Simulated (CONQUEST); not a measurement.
Rh:

```
Rh
1.0
     2.68397    0.00000    0.00000
     0.00000    2.68397    0.00000
     0.00000    0.00000    3.79570
Rh
2
Direct
  0.00000 0.00000 0.00000
  0.50000 0.50000 0.50000
```

```yaml
Program: CONQUEST 1.3
Task: single point
Functional: PBEsol
Potentials_or_basis: PseudoDojo NC PBEsol, DZP, grid cutoff 120 Ha
k_mesh: 10 × 10 × 7
Occupations: fermi-dirac, width 0.05 eV
Spin: no spin polarisation
```

On this cell: pressure 0.9 GPa; largest force zero by symmetry; band gap on the k mesh none (metal or under the smearing width).

The same run follows on a disturbed copy (atoms of the box moved at random, drawn with an rms of 0.05 Å):

```
Rh
1.0
     2.68397    0.00000    0.00000
     0.00000    2.68397    0.00000
     0.00000    0.00000    3.79570
Rh
2
Direct
  0.98844 0.00300 0.00240
  0.50718 0.49380 0.50029
```

Problem. What does the disturbed cell give?

Solution. The energy (extrapolated to zero smearing) moves by +5.9 meV/atom; pressure 1.3 GPa; largest force 0.426 eV/Å; band gap on the k mesh none (metal or under the smearing width).

Forces on the atoms (eV/Å):
```
Rh   0.367 -0.184 -0.096
Rh  -0.369  0.184  0.106
```

Caveats: the box holds several primitive cells, so bands are folded and the points are those of the box's own zone; the basis of atomic orbitals isn't converged, which shifts pressures, moduli and gaps; the run breaks the cell's symmetry a little (some runs).

Time and hardware: of two timed runs behind this (PBEsol single point), the shorter took 2.3 min of wall time and the longer 2.6 min, on one thread of AMD EPYC 7R43 (Zen 3). Launch command: `OMP_NUM_THREADS=1 Conquest`. The hosts were shared, so the times are rough.
